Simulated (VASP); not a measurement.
# Mg: cooling by molecular dynamics

Mg, P6_3/mmc (no. 194), 180 atoms in the cell. PBE, molecular dynamics; PAW potentials Mg (PBE set).

Ensemble: NpT, shape held; Target temperature (K): 1384; Final target temperature (K): 461; Forces from: machine-learned force field; Force field trained on: 36 atoms, 2x2x2 mesh.

## Input

INCAR.step1:
```
SYSTEM = Mg
ML_LMLFF = .True.
ML_MODE = run
IBRION = 0
ISYM = 0
ML_OUTBLOCK = 10
TEBEG = 1384
TEEND = 1384
MDALGO = 3
ISIF = 3
LANGEVIN_GAMMA = 10
LANGEVIN_GAMMA_L = 5
PMASS = 300
NSW = 6000
POTIM = 2.0
RANDOM_SEED = 326586 0 0
```

INCAR.step2, as INCAR.step1 but for:
```
- ML_OUTBLOCK = 10
- TEEND = 1384
- NSW = 6000
+ ML_OUTBLOCK = 20
+ TEEND = 461
+ NSW = 30000
```

INCAR.step3, as INCAR.step2 but for:
```
- ML_OUTBLOCK = 20
- TEBEG = 1384
- NSW = 30000
+ ML_OUTBLOCK = 10
+ TEBEG = 461
+ NSW = 5000
```

KPOINTS:
```
k-points
0
Gamma
  1 1 1
```

ICONST:
```
LA 1 2 0
LA 1 3 0
LA 2 3 0
LR 1 0
LR 2 0
LR 3 0
S 1 0 0 0 0 0 0
S 0 1 0 0 0 0 0
S 0 0 1 0 0 0 0
S 0 0 0 1.0392305 -1 0 0
S 0 0 0 0.97410027 0 -1 0
```

POSCAR.step1:
```
Mg
1.0
   16.0465000000      0.0000000000      0.0000000000
    0.0000000000     16.6760119704      0.0000000000
    0.0000000000      0.0000000000     15.6309000000
Mg
180
Direct
    0.1000000000      0.0555555555      0.2500000000
    0.1000000000      0.0555555555      0.5833333333
    0.1000000000      0.0555555555      0.9166666667
    0.1000000000      0.3888888889      0.2500000000
    0.1000000000      0.3888888889      0.5833333333
    0.1000000000      0.3888888889      0.9166666667
    0.1000000000      0.7222222222      0.2500000000
    0.1000000000      0.7222222222      0.5833333333
    0.1000000000      0.7222222222      0.9166666667
    0.3000000000      0.0555555555      0.2500000000
    0.3000000000      0.0555555555      0.5833333333
    0.3000000000      0.0555555555      0.9166666667
    0.3000000000      0.3888888889      0.2500000000
    0.3000000000      0.3888888889      0.5833333333
    0.3000000000      0.3888888889      0.9166666667
    0.3000000000      0.7222222222      0.2500000000
    0.3000000000      0.7222222222      0.5833333333
    0.3000000000      0.7222222222      0.9166666667
    0.5000000000      0.0555555555      0.2500000000
    0.5000000000      0.0555555555      0.5833333333
    0.5000000000      0.0555555555      0.9166666667
    0.5000000000      0.3888888889      0.2500000000
    0.5000000000      0.3888888889      0.5833333333
    0.5000000000      0.3888888889      0.9166666667
    0.5000000000      0.7222222222      0.2500000000
    0.5000000000      0.7222222222      0.5833333333
    0.5000000000      0.7222222222      0.9166666667
    0.7000000000      0.0555555555      0.2500000000
    0.7000000000      0.0555555555      0.5833333333
    0.7000000000      0.0555555555      0.9166666667
    0.7000000000      0.3888888889      0.2500000000
    0.7000000000      0.3888888889      0.5833333333
    0.7000000000      0.3888888889      0.9166666667
    0.7000000000      0.7222222222      0.2500000000
    0.7000000000      0.7222222222      0.5833333333
    0.7000000000      0.7222222222      0.9166666667
    0.9000000000      0.0555555555      0.2500000000
    0.9000000000      0.0555555555      0.5833333333
    0.9000000000      0.0555555555      0.9166666667
    0.9000000000      0.3888888889      0.2500000000
    0.9000000000      0.3888888889      0.5833333333
    0.9000000000      0.3888888889      0.9166666667
    0.9000000000      0.7222222222      0.2500000000
    0.9000000000      0.7222222222      0.5833333333
    0.9000000000      0.7222222222      0.9166666667
    0.0000000000      0.2222222222      0.2500000000
    0.0000000000      0.2222222222      0.5833333333
    0.0000000000      0.2222222222      0.9166666667
    0.0000000000      0.5555555555      0.2500000000
    0.0000000000      0.5555555555      0.5833333333
    0.0000000000      0.5555555555      0.9166666667
    0.0000000000      0.8888888889      0.2500000000
    0.0000000000      0.8888888889      0.5833333333
    0.0000000000      0.8888888889      0.9166666667
    0.2000000000      0.2222222222      0.2500000000
    0.2000000000      0.2222222222      0.5833333333
    0.2000000000      0.2222222222      0.9166666667
    0.2000000000      0.5555555555      0.2500000000
    0.2000000000      0.5555555555      0.5833333333
    0.2000000000      0.5555555555      0.9166666667
    0.2000000000      0.8888888889      0.2500000000
    0.2000000000      0.8888888889      0.5833333333
    0.2000000000      0.8888888889      0.9166666667
    0.4000000000      0.2222222222      0.2500000000
    0.4000000000      0.2222222222      0.5833333333
    0.4000000000      0.2222222222      0.9166666667
    0.4000000000      0.5555555555      0.2500000000
    0.4000000000      0.5555555555      0.5833333333
    0.4000000000      0.5555555555      0.9166666667
[... 59 lines left out ...]
    0.8000000000      0.1111111111      0.7500000000
    0.8000000000      0.4444444445      0.0833333333
    0.8000000000      0.4444444445      0.4166666667
    0.8000000000      0.4444444445      0.7500000000
    0.8000000000      0.7777777778      0.0833333333
    0.8000000000      0.7777777778      0.4166666667
    0.8000000000      0.7777777778      0.7500000000
    0.1000000000      0.2777777778      0.0833333333
    0.1000000000      0.2777777778      0.4166666667
    0.1000000000      0.2777777778      0.7500000000
    0.1000000000      0.6111111111      0.0833333333
    0.1000000000      0.6111111111      0.4166666667
    0.1000000000      0.6111111111      0.7500000000
    0.1000000000      0.9444444445      0.0833333333
    0.1000000000      0.9444444445      0.4166666667
    0.1000000000      0.9444444445      0.7500000000
    0.3000000000      0.2777777778      0.0833333333
    0.3000000000      0.2777777778      0.4166666667
    0.3000000000      0.2777777778      0.7500000000
    0.3000000000      0.6111111111      0.0833333333
    0.3000000000      0.6111111111      0.4166666667
    0.3000000000      0.6111111111      0.7500000000
    0.3000000000      0.9444444445      0.0833333333
    0.3000000000      0.9444444445      0.4166666667
    0.3000000000      0.9444444445      0.7500000000
    0.5000000000      0.2777777778      0.0833333333
    0.5000000000      0.2777777778      0.4166666667
    0.5000000000      0.2777777778      0.7500000000
    0.5000000000      0.6111111111      0.0833333333
    0.5000000000      0.6111111111      0.4166666667
    0.5000000000      0.6111111111      0.7500000000
    0.5000000000      0.9444444445      0.0833333333
    0.5000000000      0.9444444445      0.4166666667
    0.5000000000      0.9444444445      0.7500000000
    0.7000000000      0.2777777778      0.0833333333
    0.7000000000      0.2777777778      0.4166666667
    0.7000000000      0.2777777778      0.7500000000
    0.7000000000      0.6111111111      0.0833333333
    0.7000000000      0.6111111111      0.4166666667
    0.7000000000      0.6111111111      0.7500000000
    0.7000000000      0.9444444445      0.0833333333
    0.7000000000      0.9444444445      0.4166666667
    0.7000000000      0.9444444445      0.7500000000
    0.9000000000      0.2777777778      0.0833333333
    0.9000000000      0.2777777778      0.4166666667
    0.9000000000      0.2777777778      0.7500000000
    0.9000000000      0.6111111111      0.0833333333
    0.9000000000      0.6111111111      0.4166666667
    0.9000000000      0.6111111111      0.7500000000
    0.9000000000      0.9444444445      0.0833333333
    0.9000000000      0.9444444445      0.4166666667
    0.9000000000      0.9444444445      0.7500000000
```

Commands (each step's output is kept before the next begins):
```
cat potpaw_PBE.64/Mg/POTCAR > POTCAR
cp ../ML_FF ML_FF
cp INCAR.step1 INCAR
cp POSCAR.step1 POSCAR
mpirun -np 8 vasp_std > vasp.out
cp CONTCAR POSCAR
cp ../ML_FF ML_FF
cp INCAR.step2 INCAR
mpirun -np 8 vasp_std > vasp.out
cp CONTCAR POSCAR
cp ../ML_FF ML_FF
cp INCAR.step3 INCAR
mpirun -np 8 vasp_std > vasp.out
```

## Result

- Mean volume (Å³/atom): 24.489
- First-shell coordination: Mg-Mg 13.2
- Mean temperature (K): 452
- Standard error of the mean temperature (K): 3.2
- Relative fluctuation of the kinetic energy: 0.062
- Canonical value of that fluctuation: 0.061
- Standard error of the mean volume (Å³/atom): 0.0279
- Mean pressure (GPa): 0.02
- Force error on the training data (eV/Å): 0.021
- Energy error on the training data (eV/atom): 0.0032

Course of the run:

| Time (fs) | Temperature (K) | Potential energy less the first (meV/atom) | Volume (Å³/atom) |
|---|---|---|---|
| 20 | 516 | 0.0 | 24.559 |
| 780 | 434 | 6.2 | 24.784 |
| 1520 | 481 | -8.1 | 24.539 |
| 2280 | 472 | -9.4 | 24.300 |
| 3120 | 479 | -12.1 | 24.664 |
| 3880 | 473 | -8.1 | 24.533 |
| 4640 | 461 | -10.1 | 24.485 |
| 5380 | 509 | -16.1 | 24.476 |
| 6140 | 472 | -8.6 | 24.365 |
| 6900 | 442 | -0.9 | 24.438 |
| 7740 | 481 | -2.3 | 24.593 |
| 8500 | 456 | 3.1 | 24.579 |
| 9240 | 430 | -7.8 | 24.635 |
| 10000 | 496 | -3.4 | 24.264 |

REPORT:
```
MDALGO =   3
        LANGEVIN_GAMMA =    10.000
      LANGEVIN_GAMMA_L =     5.000
               SCALING =       0
                 CNEXP =     9.000   14.000
                 PMASS =   300.00000
   LATTICE_CONSTRAINTS =   T T T (X,Y,Z) = 9 degree(s) of freedom
           EQUI_REGIME =      0
          SHAKEMAXITER =      1000
              SHAKETOL =   0.100000E-04
          SHAKETOLSOFT =   0.100000E-04
              SHAKESCA =    2.00000000
           RANDOM_SEED =            326586                0                0

   original number of atomic DOF:        540
   number of independent constraints:      5
   number of active DOF:                 535

  Atomic velocities initialized by STEP_tb

  Lattice velocities initialized by STEP_tb

========================================
         MD step No.      10
========================================

  RATTLE_vel converged in    3 steps

  >Const_vel
   cv> S   0.250708E-19
   cv> S  -0.308679E-21
   cv> S  -0.438865E-21
   cv> S  -0.137275E-18
   cv> S   0.000000E+00

  RATTLE_vel converged in    3 steps

  >Const_vel
   cv> S   0.490163E-20
   cv> S   0.137779E-19
   cv> S  -0.143577E-21
   cv> S   0.563376E-19
   cv> S   0.000000E+00

[... left out ...]
   cv> S  -0.108420E-18

  RATTLE_vel converged in    3 steps

  >Const_vel
   cv> S  -0.281619E-20
   cv> S  -0.207385E-19
   cv> S  -0.335400E-19
   cv> S  -0.107131E-19
   cv> S   0.000000E+00

  RATTLE_pos converged in    3 steps

  >Const_coord
   cc> S    1.57080   1.57080  0.150518E-05
   cc> S    1.57080   1.57079 -0.192039E-05
   cc> S    1.57080   1.57079 -0.380270E-05
   cc> S    0.00000  -0.00000 -0.460399E-05
   cc> S   -0.00000   0.00000  0.365110E-05

   p_b>      0.000      0.178      2.866      3.045

   t_b>    461.000    498.861    335.495    496.183

  >Energies
                    E_tot             E_pot             E_kin               EPS                ES
   e_b>   -0.23910571E+03   -0.25084279E+03    0.11737077E+02    0.00000000E+00    0.00000000E+00

           RANDOM_SEED =            326586           491099                5
```

REPORT.step1:
```
MDALGO =   3
        LANGEVIN_GAMMA =    10.000
      LANGEVIN_GAMMA_L =     5.000
               SCALING =       0
                 CNEXP =     9.000   14.000
                 PMASS =   300.00000
   LATTICE_CONSTRAINTS =   T T T (X,Y,Z) = 9 degree(s) of freedom
           EQUI_REGIME =      0
          SHAKEMAXITER =      1000
              SHAKETOL =   0.100000E-04
          SHAKETOLSOFT =   0.100000E-04
              SHAKESCA =    2.00000000
           RANDOM_SEED =            326586                0                0

   original number of atomic DOF:        540
   number of independent constraints:      5
   number of active DOF:                 535

  Atomic velocities initialized by STEP_tb

  Lattice velocities initialized by STEP_tb

========================================
         MD step No.      10
========================================

  RATTLE_vel converged in    3 steps

  >Const_vel
   cv> S   0.175989E-20
   cv> S  -0.301204E-19
   cv> S  -0.368705E-20
   cv> S   0.209441E-18
   cv> S  -0.433681E-18

  RATTLE_vel converged in    3 steps

  >Const_vel
   cv> S  -0.194850E-19
   cv> S  -0.508362E-19
   cv> S   0.985503E-20
   cv> S  -0.115437E-18
   cv> S  -0.216840E-18

[... left out ...]
   cv> S   0.000000E+00

  RATTLE_vel converged in    3 steps

  >Const_vel
   cv> S  -0.287542E-19
   cv> S  -0.204797E-19
   cv> S  -0.970187E-20
   cv> S  -0.201885E-18
   cv> S   0.000000E+00

  RATTLE_pos converged in   13 steps

  >Const_coord
   cc> S    1.57080   1.57080 -0.353919E-08
   cc> S    1.57080   1.57080 -0.198046E-08
   cc> S    1.57080   1.57080  0.138259E-08
   cc> S    0.00000  -0.00001 -0.617614E-05
   cc> S   -0.00000   0.00001  0.597831E-05

   p_b>      0.000     -6.873      6.609     -0.264

   t_b>   1384.000   1327.195    229.175   1309.195

  >Energies
                    E_tot             E_pot             E_kin               EPS                ES
   e_b>   -0.18494795E+03   -0.21591659E+03    0.30968641E+02    0.00000000E+00    0.00000000E+00

           RANDOM_SEED =            326586           589099                6
```

REPORT.step2:
```
MDALGO =   3
        LANGEVIN_GAMMA =    10.000
      LANGEVIN_GAMMA_L =     5.000
               SCALING =       0
                 CNEXP =     9.000   14.000
                 PMASS =   300.00000
   LATTICE_CONSTRAINTS =   T T T (X,Y,Z) = 9 degree(s) of freedom
           EQUI_REGIME =      0
          SHAKEMAXITER =      1000
              SHAKETOL =   0.100000E-04
          SHAKETOLSOFT =   0.100000E-04
              SHAKESCA =    2.00000000
           RANDOM_SEED =            326586                0                0

   original number of atomic DOF:        540
   number of independent constraints:      5
   number of active DOF:                 535

  Atomic velocities initialized by STEP_tb

  Lattice velocities initialized by STEP_tb

========================================
         MD step No.      20
========================================

  RATTLE_vel converged in    3 steps

  >Const_vel
   cv> S   0.692180E-20
   cv> S   0.700236E-20
   cv> S   0.130915E-19
   cv> S   0.351737E-19
   cv> S  -0.108420E-18

  RATTLE_vel converged in    3 steps

  >Const_vel
   cv> S   0.508154E-21
   cv> S   0.639087E-19
   cv> S  -0.920590E-20
   cv> S  -0.143120E-19
   cv> S   0.000000E+00

[... left out ...]
   cv> S  -0.108420E-18

  RATTLE_vel converged in    3 steps

  >Const_vel
   cv> S  -0.106189E-19
   cv> S   0.115127E-19
   cv> S  -0.324916E-20
   cv> S  -0.233431E-19
   cv> S  -0.216840E-18

  RATTLE_pos converged in   13 steps

  >Const_coord
   cc> S    1.57080   1.57080 -0.585463E-08
   cc> S    1.57080   1.57080  0.401216E-09
   cc> S    1.57080   1.57080 -0.209415E-08
   cc> S   -0.00001   0.00000  0.670274E-05
   cc> S    0.00001  -0.00000 -0.648801E-05

   p_b>      0.000     -1.385      2.709      1.323

   t_b>    461.000    477.585     70.101    470.905

  >Energies
                    E_tot             E_pot             E_kin               EPS                ES
   e_b>   -0.23831165E+03   -0.24945078E+03    0.11139132E+02    0.00000000E+00    0.00000000E+00

           RANDOM_SEED =            326586           941101               32
```

OSZICAR:
```
10 T=   516. E= -.23801313E+03 F= -.25022352E+03 E0= -.25022352E+03  EK= 0.12210E+02 SP= 0.00E+00 SK= 0.00E+00
     20 T=   545. E= -.23757972E+03 F= -.25047820E+03 E0= -.25047820E+03  EK= 0.12898E+02 SP= 0.00E+00 SK= 0.00E+00
     30 T=   493. E= -.23807506E+03 F= -.24973259E+03 E0= -.24973259E+03  EK= 0.11658E+02 SP= 0.00E+00 SK= 0.00E+00
     40 T=   499. E= -.23772363E+03 F= -.24952041E+03 E0= -.24952041E+03  EK= 0.11797E+02 SP= 0.00E+00 SK= 0.00E+00
     50 T=   512. E= -.23781055E+03 F= -.24992477E+03 E0= -.24992477E+03  EK= 0.12114E+02 SP= 0.00E+00 SK= 0.00E+00
     60 T=   531. E= -.23781240E+03 F= -.25036943E+03 E0= -.25036943E+03  EK= 0.12557E+02 SP= 0.00E+00 SK= 0.00E+00
     70 T=   454. E= -.23901595E+03 F= -.24974631E+03 E0= -.24974631E+03  EK= 0.10730E+02 SP= 0.00E+00 SK= 0.00E+00
     80 T=   478. E= -.23917298E+03 F= -.25048876E+03 E0= -.25048876E+03  EK= 0.11316E+02 SP= 0.00E+00 SK= 0.00E+00
     90 T=   484. E= -.23928054E+03 F= -.25073313E+03 E0= -.25073313E+03  EK= 0.11453E+02 SP= 0.00E+00 SK= 0.00E+00
    100 T=   450. E= -.23954049E+03 F= -.25017885E+03 E0= -.25017885E+03  EK= 0.10638E+02 SP= 0.00E+00 SK= 0.00E+00
[... left out ...]
   4230 T=   443. E= -.23942511E+03 F= -.24991136E+03 E0= -.24991136E+03  EK= 0.10486E+02 SP= 0.00E+00 SK= 0.00E+00
   4360 T=   480. E= -.23876273E+03 F= -.25012849E+03 E0= -.25012849E+03  EK= 0.11366E+02 SP= 0.00E+00 SK= 0.00E+00
   4490 T=   455. E= -.23972211E+03 F= -.25047776E+03 E0= -.25047776E+03  EK= 0.10756E+02 SP= 0.00E+00 SK= 0.00E+00
   4620 T=   430. E= -.24144388E+03 F= -.25161960E+03 E0= -.25161960E+03  EK= 0.10176E+02 SP= 0.00E+00 SK= 0.00E+00
   4740 T=   425. E= -.24117639E+03 F= -.25122754E+03 E0= -.25122754E+03  EK= 0.10051E+02 SP= 0.00E+00 SK= 0.00E+00
   4870 T=   453. E= -.24123954E+03 F= -.25196560E+03 E0= -.25196560E+03  EK= 0.10726E+02 SP= 0.00E+00 SK= 0.00E+00
   5000 T=   496. E= -.23910571E+03 F= -.25084279E+03 E0= -.25084279E+03  EK= 0.11737E+02 SP= 0.00E+00 SK= 0.00E+00
```

OSZICAR.step1:
```
10 T=  1096. E= -.23588901E+03 F= -.26181948E+03 E0= -.26181948E+03  EK= 0.25930E+02 SP= 0.00E+00 SK= 0.00E+00
     20 T=   653. E= -.23065994E+03 F= -.24610491E+03 E0= -.24610491E+03  EK= 0.15445E+02 SP= 0.00E+00 SK= 0.00E+00
     30 T=   976. E= -.22332940E+03 F= -.24642230E+03 E0= -.24642230E+03  EK= 0.23093E+02 SP= 0.00E+00 SK= 0.00E+00
     40 T=  1104. E= -.22024437E+03 F= -.24637068E+03 E0= -.24637068E+03  EK= 0.26126E+02 SP= 0.00E+00 SK= 0.00E+00
     50 T=  1180. E= -.21620184E+03 F= -.24410289E+03 E0= -.24410289E+03  EK= 0.27901E+02 SP= 0.00E+00 SK= 0.00E+00
     60 T=  1255. E= -.21527972E+03 F= -.24496414E+03 E0= -.24496414E+03  EK= 0.29684E+02 SP= 0.00E+00 SK= 0.00E+00
     70 T=  1127. E= -.21591555E+03 F= -.24258039E+03 E0= -.24258039E+03  EK= 0.26665E+02 SP= 0.00E+00 SK= 0.00E+00
     80 T=  1233. E= -.21150018E+03 F= -.24065828E+03 E0= -.24065828E+03  EK= 0.29158E+02 SP= 0.00E+00 SK= 0.00E+00
     90 T=  1205. E= -.20897849E+03 F= -.23748312E+03 E0= -.23748312E+03  EK= 0.28505E+02 SP= 0.00E+00 SK= 0.00E+00
    100 T=  1174. E= -.20731953E+03 F= -.23509116E+03 E0= -.23509116E+03  EK= 0.27772E+02 SP= 0.00E+00 SK= 0.00E+00
[... left out ...]
   5080 T=  1249. E= -.18144083E+03 F= -.21097393E+03 E0= -.21097393E+03  EK= 0.29533E+02 SP= 0.00E+00 SK= 0.00E+00
   5230 T=  1364. E= -.17825181E+03 F= -.21052304E+03 E0= -.21052304E+03  EK= 0.32271E+02 SP= 0.00E+00 SK= 0.00E+00
   5390 T=  1352. E= -.18604354E+03 F= -.21802259E+03 E0= -.21802259E+03  EK= 0.31979E+02 SP= 0.00E+00 SK= 0.00E+00
   5540 T=  1337. E= -.18510187E+03 F= -.21671674E+03 E0= -.21671674E+03  EK= 0.31615E+02 SP= 0.00E+00 SK= 0.00E+00
   5690 T=  1224. E= -.18574221E+03 F= -.21470644E+03 E0= -.21470644E+03  EK= 0.28964E+02 SP= 0.00E+00 SK= 0.00E+00
   5850 T=  1398. E= -.17868035E+03 F= -.21175812E+03 E0= -.21175812E+03  EK= 0.33078E+02 SP= 0.00E+00 SK= 0.00E+00
   6000 T=  1309. E= -.18494795E+03 F= -.21591659E+03 E0= -.21591659E+03  EK= 0.30969E+02 SP= 0.00E+00 SK= 0.00E+00
```

OSZICAR.step2:
```
20 T=  1432. E= -.18063792E+03 F= -.21450910E+03 E0= -.21450910E+03  EK= 0.33871E+02 SP= 0.00E+00 SK= 0.00E+00
     40 T=  1381. E= -.18198782E+03 F= -.21466677E+03 E0= -.21466677E+03  EK= 0.32679E+02 SP= 0.00E+00 SK= 0.00E+00
     60 T=  1421. E= -.18079873E+03 F= -.21441001E+03 E0= -.21441001E+03  EK= 0.33611E+02 SP= 0.00E+00 SK= 0.00E+00
     80 T=  1350. E= -.18488250E+03 F= -.21682225E+03 E0= -.21682225E+03  EK= 0.31940E+02 SP= 0.00E+00 SK= 0.00E+00
    100 T=  1307. E= -.18438167E+03 F= -.21529574E+03 E0= -.21529574E+03  EK= 0.30914E+02 SP= 0.00E+00 SK= 0.00E+00
    120 T=  1477. E= -.18267365E+03 F= -.21761537E+03 E0= -.21761537E+03  EK= 0.34942E+02 SP= 0.00E+00 SK= 0.00E+00
    140 T=  1344. E= -.18459886E+03 F= -.21639347E+03 E0= -.21639347E+03  EK= 0.31795E+02 SP= 0.00E+00 SK= 0.00E+00
    160 T=  1297. E= -.18565378E+03 F= -.21633265E+03 E0= -.21633265E+03  EK= 0.30679E+02 SP= 0.00E+00 SK= 0.00E+00
    180 T=  1316. E= -.18608419E+03 F= -.21720659E+03 E0= -.21720659E+03  EK= 0.31122E+02 SP= 0.00E+00 SK= 0.00E+00
    200 T=  1306. E= -.18595859E+03 F= -.21684996E+03 E0= -.21684996E+03  EK= 0.30891E+02 SP= 0.00E+00 SK= 0.00E+00
[... left out ...]
  25380 T=   564. E= -.23172831E+03 F= -.24506379E+03 E0= -.24506379E+03  EK= 0.13335E+02 SP= 0.00E+00 SK= 0.00E+00
  26160 T=   594. E= -.23310728E+03 F= -.24715729E+03 E0= -.24715729E+03  EK= 0.14050E+02 SP= 0.00E+00 SK= 0.00E+00
  26920 T=   520. E= -.23554626E+03 F= -.24783713E+03 E0= -.24783713E+03  EK= 0.12291E+02 SP= 0.00E+00 SK= 0.00E+00
  27700 T=   517. E= -.23558324E+03 F= -.24781270E+03 E0= -.24781270E+03  EK= 0.12229E+02 SP= 0.00E+00 SK= 0.00E+00
  28460 T=   500. E= -.23828959E+03 F= -.25012686E+03 E0= -.25012686E+03  EK= 0.11837E+02 SP= 0.00E+00 SK= 0.00E+00
  29240 T=   486. E= -.23897890E+03 F= -.25047722E+03 E0= -.25047722E+03  EK= 0.11498E+02 SP= 0.00E+00 SK= 0.00E+00
  30000 T=   471. E= -.23831165E+03 F= -.24945078E+03 E0= -.24945078E+03  EK= 0.11139E+02 SP= 0.00E+00 SK= 0.00E+00
```

Limits: the forces come from a machine-learned force field (ML_FF) trained on 36 atoms, 2x2x2 mesh in a run that isn't shown, not from a calculation at each step; the averages are those of the final hold alone, after the cooling.

VASP 6.6.1 took 188 s on 8 cores (Intel Xeon 6975P-C (Granite Rapids)), a shared host.
